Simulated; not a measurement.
# SnSb (Stistaite) (R-3m): a series of runs

Aim: see how the results for SnSb (Stistaite) move with the level of theory and the settings. Levels: LDA, PBEsol. Tasks: relaxation of cell and atoms.

All numbers are computed with an electronic-structure code; they aren't measurements. Logs are shortened: lines on timing, memory, paths and dates and some standing lists are left out, and cuts for length are marked.

## 1. Starting point

It takes space group R-3m (No. 166, trigonal). The conventional cell has a = 4.307 Å, b = 4.307 Å, c = 10.721 Å, α = 90.00°, β = 90.00°, γ = 120.00°. Around Sb (site symmetry -3m) lie 6 Sn at 3.06 Å. Around Sn (site symmetry -3m) lie 6 Sb at 3.06 Å.

## 2. Relaxation of cell and atoms, LDA

Contents of input.yaml:

```yaml
crystal:
  lattice:
    - [2.1534146819, 1.2432745463, 3.5737473948]
    - [-2.1534146819, 1.2432745463, 3.5737473948]
    - [0.0, -2.4865490925, 3.5737473948]
  atoms:
    - { symbol: Sb, position: [0.5, 0.5, 0.5] }
    - { symbol: Sn, position: [0.0, 0.0, 0.0] }
hamiltonian:
  xc: lda
  pseudopotentials: { kind: paw }
kpoints:
  mp_grid: { grid: [8, 8, 8] }
scf:
  occupations: { method: fermi_dirac, width: 0.05 }
output:
  forces: true
  stress: true
relax:
  f_tol: 0.01
  max_steps: 40
  cell: { stress_tol: 0.05 }
```

Potentials or basis: built-in PAW.

Command:

```bash
dft run input.yaml --threads 2 --pin off --max-ram 5632MiB --backend cpu --events-out ev --progress --plain --runs-dir out
```

The program printed:

```text
Warning: RAYON_NUM_THREADS=2 ignored (pool sized by the plan → 2); use --threads N
Engine: dft, x86_64-unknown-linux-gnu
Pseudopotentials: kind: paw
Pseudopotential: Sb, paw, valence charge 15, recommended cutoff 420 eV (normal), Sb.paw
Pseudopotential: Sn, paw, valence charge 14, recommended cutoff 420 eV (normal), Sn.paw
Functional definition: SPW92
  exchange = slater_x
  correlation = pw_c
Crystal: 2 atoms, lattice volume = 57.408 Å³
Basis set: ecut = 420 eV, 1115 PW (Γ)
Bands: 19, of which v1, the nominal top of the filled ones, is band 15 counted from 1 (14 counted from 0)
Symmetry: 12 space group operations
Space group: R-3m (ITA 166), of the structure as read, at distance tolerance 3.9e-5 Å
k-points: 65 of 512
Non-local potential: Sb, projectors of the file, l = 0: 2, l = 1: 2, l = 2: 2, l = 3: 2
Non-local potential: Sn, projectors of the file, l = 0: 2, l = 1: 2, l = 2: 2, l = 3: 2
PAW form: soft (Blöchl's): semilocal exchange-correlation on the pseudo side does not see the compensation charge
PAW frozen core: Sb, regenerated for the run's functional, and the local potential with it (the file was generated under x = pbe(κ = 0.804, μ = 0.2195149727645171), c = pbe(β = 0.06672455060314922))
PAW frozen core: Sn, regenerated for the run's functional, and the local potential with it (the file was generated under x = pbe(κ = 0.804, μ = 0.2195149727645171), c = pbe(β = 0.06672455060314922))
PAW one-centre angular grid: Sb, 590 points (default); XC on 64 Gauss nodes
PAW one-centre angular grid: Sn, 590 points (default); XC on 64 Gauss nodes
Initial density: superposition of atomic densities (neutral atoms: chi_scale 0, normalization atom), corrected by the library's trained network
Initial wavefunctions: pseudopotential atomic-orbital guess
Functional: x = slater, c = lda
SCF iter   1: F=—  HF=-12215.389202 eV  |F-HF|=—  |Δ(HF+E_count)|=         —  Δρ=6.45e-3  dr2=1.08e-2  ethr=1.77e-3  ⟨swp⟩=6.3  Hψ=6467  notcnv=0
preconditioner: auto → Kerker (q_TF=auto, 2.435 Å⁻¹)  [metal: Δε(μ)=0.009 eV  Ē_g=17.534 eV  σ=0.050 eV  W_gap=0.04  n_scr=14 (ndim 8)  ℏωp=21.4 eV  f_vac=0.000  D(μ)=0.59/eV (n_scr^D=0)]
SCF iter   2: F=—  HF=-12215.383573 eV  |F-HF|=—  |Δ(HF+E_count)|=   5.63e-3  Δρ=3.46e-3  dr2=3.43e-3  ethr=3.74e-5  ⟨swp⟩=2.4  Hψ=2221  notcnv=0
SCF iter   3: F=—  HF=-12215.382421 eV  |F-HF|=—  |Δ(HF+E_count)|=   1.15e-3  Δρ=4.22e-4  dr2=1.27e-4  ethr=1.18e-5  ⟨swp⟩=2.0  Hψ=1896  notcnv=0
SCF iter   4: F=—  HF=-12215.382375 eV  |F-HF|=—  |Δ(HF+E_count)|=   4.60e-5  Δρ=2.21e-4  dr2=2.24e-5  ethr=4.37e-7  ⟨swp⟩=2.0  Hψ=2177  notcnv=0
SCF iter   5: F=—  HF=-12215.382365 eV  |F-HF|=—  |Δ(HF+E_count)|=   9.40e-6  Δρ=4.59e-5  dr2=1.56e-6  ethr=7.74e-8  ⟨swp⟩=2.1  Hψ=2161  notcnv=0
SCF iter   6: F=—  HF=-12215.382365 eV  |F-HF|=—  |Δ(HF+E_count)|=   6.10e-7  Δρ=1.70e-5  dr2=2.16e-7  ethr=5.36e-9  ⟨swp⟩=2.3  Hψ=2201  notcnv=0
SCF iter   7: F=-12215.382365 eV  HF=-12215.382365 eV  |F-HF|=1.05e-8  |Δ(HF+E_count)|=   7.38e-8  Δρ=5.90e-6  dr2=1.37e-8  ethr=3.45e-10  ⟨swp⟩=4.9  Hψ=4518  notcnv=0
SCF 1 converged in 7 iterations: F = -12215.382365 eV  dr2 = 1.37e-8
[... 34 lines left out ...]
eigensolver tolerance schedule: the retry pair's looser diagonalisation over-reported the residual by 1249.30 of it (diagonalisation noise at 0.27 of the residual, at the tolerance the schedule requests for it); recorded, not acted on — ethr = c·dr2/N_el stays at c = 1.0e-1
preconditioner: auto → none  [insulator: Δε(μ)=0.256 eV  Ē_g=17.759 eV  σ=0.050 eV  W_gap=0.86  n_scr=14 (ndim 8)  ℏωp=21.8 eV  f_vac=0.000  D(μ)=0.36/eV (n_scr^D=0)  ε∞_Penn≈2.5]
SCF iter   2: F=—  HF=-12215.402230 eV  |F-HF|=—  |Δ(HF+E_count)|=   1.30e-6  Δρ=2.02e-5  dr2=3.24e-8  ethr=4.23e-10  ⟨swp⟩=2.6  Hψ=2377  notcnv=0
SCF iter   3: F=—  HF=-12215.402230 eV  |F-HF|=—  |Δ(HF+E_count)|=   1.77e-8  Δρ=4.61e-6  dr2=1.22e-8  ethr=1.12e-10  ⟨swp⟩=2.0  Hψ=2169  notcnv=0
SCF iter   4: F=—  HF=-12215.402230 eV  |F-HF|=—  |Δ(HF+E_count)|=   4.40e-9  Δρ=1.61e-6  dr2=6.95e-10  ethr=4.22e-11  ⟨swp⟩=3.0  Hψ=2013  notcnv=0
SCF iter   5: F=—  HF=-12215.402230 eV  |F-HF|=—  |Δ(HF+E_count)|=  8.73e-11  Δρ=1.18e-6  dr2=4.83e-10  ethr=2.40e-12  ⟨swp⟩=2.0  Hψ=1846  notcnv=0
SCF iter   6: F=-12215.402230 eV  HF=-12215.402230 eV  |F-HF|=1.46e-11  |Δ(HF+E_count)|=  3.24e-10  Δρ=1.57e-7  dr2=6.82e-12  ethr=1.00e-12  ⟨swp⟩=4.8  Hψ=5964  notcnv=0
SCF 5 converged in 6 iterations: F = -12215.402230 eV  dr2 = 6.82e-12
relax step   5: F+E_penalty+E_count = -12215.40222967 eV  Δ(F+E_penalty+E_count) = +4.840e-4 eV  max|allowed force component| = 6.942e-29 eV/Å  Δτ_max = 0.0000 Å  P = -0.004 GPa  Ω = 55.042 Å³  stress off target by 7.16e-3 GPa  SCF on the basis re-selected at this cell (its energy is not comparable with the rows above)  (6 SCF iters)
basis re-selected at this cell: Δ(F+E_penalty+E_count) = +4.840e-4 eV, ΔP = +0.000 GPa vs the last step (what re-selecting the basis moved, of the pressure what is left beyond the Pulay correction that the steps carried, after the strain that the cell walked since its last selection, with what the two solves' SCF thresholds leave and, on support functions, any second-order correction that the steps lacked; it is no measure of the basis error at this ecutwfc). This SCF's stress stands 7.16e-3 GPa from its target on what of the cell is left free (relax.cell.stress_tol is 5.00e-2 GPa) and its largest allowed force component is 6.94e-29 eV/Å (relax.f_tol is 1.00e-2 eV/Å): within both
SCF converged after 6 iterations
Free energy (F): -12215.402230 eV
Harris-Foulkes:  -12215.402230 eV  (|F-HF|=1.46e-11)
Internal energy: -12215.398120 eV  (E = F + TS)
E sigma→0 (E₀):  -12215.400175 eV
Entropy (-TS):   -0.004110 eV (-2.055 meV/atom)
Fermi energy:    10.358571 eV
--- Per-component energies (eV) ---
  E_band       = -243.006398
  E_kinetic    = 397.541285
  E_local      = -2400.597919  (includes V_loc(G=0)·N_el)
  E_nonlocal   = 338.777789
  E_hartree    = 1234.596222
  E_xc         = -517.761066
  E_vxc        = -197.064054  (∫ρ·V_xc dr)
  E_paw        = -8421.708264  (= ΣΔE_a)
  E_vpaw       = -850.855866  (= ΣTr[D̂ρ^β])
  E_aug_tail   = -0.000003  (compensation charges beyond the density's cutoff)
  E_ewald      = -2847.229886
  E_core_change = 0.983722  (= ΣΔE_core)
  E_smearing   = -0.004110  (= −TS)
  E_closure    = 0.000000  (closes the sum)
  Σ components = -12215.402230   (vs F -12215.402230, Δ=0.00e0)
--- Forces (eV/Å), atoms counted from 1 ---
  atom   1  Sb     0.00000000     0.00000000    -0.00000000
  atom   2  Sn     0.00000000     0.00000000     0.00000000
  max |Σ_I F_I| component: 1.30e-28 eV/Å
--- Stress (GPa, compression-positive) ---
       -0.002807       0.000000      -0.000000
       -0.000000      -0.002807      -0.000000
       -0.000000      -0.000000      -0.007157
  P = ⅓ Tr σ = -0.0043 GPa (-0.043 kbar)
--- Relaxed structure (4 steps of the walk, 4 accepted, 1 SCFs on fresh bases) ---
  F+E_penalty+E_count = -12215.40222967 eV   max|allowed force component| = 6.942e-29 eV/Å   (the final SCF, on the basis selected at the relaxed cell)
  cell:  # Å, volume = 55.0420 Å³
    - [2.1348245019075507, 1.2325415008651928, 3.4864166921449606]
    - [-2.1348245019075507, 1.2325415008651928, 3.4864166921449606]
    - [-1.6040764744098894e-34, -2.465083001681607, 3.486416692162205]
  atoms:
    - { symbol: Sb, position: [0.49999999999999983, 0.49999999999999983, 0.49999999999999983] }
    - { symbol: Sn, position: [2.401568600129458e-36, -2.419173400314985e-34, -1.1975788571809263e-34] }
```

Run time: 5.5 s. Hardware: 2 threads of Intel Xeon 6975P-C (Granite Rapids), shared host; peak memory 0.44 GiB.

Results:

| Item | Value |
| --- | --- |
| Free energy | -12215.4022 eV |
| Relaxed volume | 27.52 Å³/atom |
| Relaxed cell | a = 4.270 Å, b = 4.270 Å, c = 4.270 Å, α = 60.00°, β = 60.00°, γ = 60.00° |
| Space group after relaxing (to 0.05 Å) | Fm-3m (No. 225) |
| Energy gained by relaxing | 9.9 meV/atom |
| Ionic steps | 5 |
| Pressure after relaxing | 0.0 GPa |

The path:
| step | energy change (eV) | largest force (eV/Å) | volume (Å³) |
| --- | --- | --- | --- |
| 1 | 0.0000 | 0.0000 | 57.41 |
| 2 | -0.0136 | 0.0000 | 53.67 |
| 3 | -0.0203 | 0.0000 | 55.17 |
| 4 | -0.0203 | 0.0000 | 55.04 |
| 5 | -0.0199 | 0.0000 | 55.04 |

Final structure:
```cif
data_structure
_symmetry_space_group_name_H-M 'P 1'
_symmetry_Int_Tables_number 1
_cell_length_a 4.2699
_cell_length_b 4.2699
_cell_length_c 4.2699
_cell_angle_alpha 59.997
_cell_angle_beta 59.997
_cell_angle_gamma 59.997
_cell_volume 55.04
loop_
_atom_site_label
_atom_site_type_symbol
_atom_site_fract_x
_atom_site_fract_y
_atom_site_fract_z
_atom_site_occupancy
Sb1 Sb 0.50000 0.50000 0.50000 1
Sn1 Sn 0.00000 0.00000 0.00000 1
```

Caveat: the plane-wave basis is chosen anew once the cell has moved, so the energies of steps on either side of that aren't comparable; the PAW data sets come from PBE, with cores solved anew for the run's functional, which leaves a small shift of forces and pressure. Zero-point motion and thermal expansion aren't in these numbers.

## 3. Relaxation of cell and atoms, PBEsol

input.yaml: that of step 2 with these lines changed.

```diff
@@ -9,3 +9,3 @@
 hamiltonian:
-  xc: lda
+  xc: pbesol
   pseudopotentials: { kind: paw }
```

Potentials or basis: built-in PAW.

Command:

```bash
dft run input.yaml --threads 2 --pin off --max-ram 5632MiB --backend cpu --events-out ev --progress --plain --runs-dir out
```

It took 3.6 s on 2 threads of Intel Xeon 6975P-C (Granite Rapids), shared host; peak memory 0.46 GiB.

The run converged. Its results:

* Free energy: -12357.9067 eV
* Relaxed volume: 28.19 Å³/atom
* Relaxed cell: a = 4.304 Å, b = 4.304 Å, c = 4.304 Å, α = 59.99°, β = 59.99°, γ = 59.99°
* Space group after relaxing (to 0.05 Å): Fm-3m (No. 225)
* Energy gained by relaxing: 2.5 meV/atom
* Ionic steps: 4
* Pressure after relaxing: 0.0 GPa

Step by step:
```tsv
step	energy change (eV)	largest force (eV/Å)	volume (Å³)
1	0.0000	0.0000	57.41
2	-0.0042	0.0000	55.75
3	-0.0053	0.0000	56.38
4	-0.0051	0.0000	56.38
```

Final structure:
```xyz
2
Lattice="2.1519 1.2424 3.5149 -2.1519 1.2424 3.5149 0.0000 -2.4848 3.5149" Properties=species:S:1:pos:R:3 pbc="T T T"
Sb    0.0000    0.0000    5.2723
Sn    0.0000    0.0000    0.0000
```

Caveat: the plane-wave basis is chosen anew once the cell has moved, so the energies of steps on either side of that aren't comparable; the PAW data sets come from PBE, with cores solved anew for the run's functional, which leaves a small shift of forces and pressure.
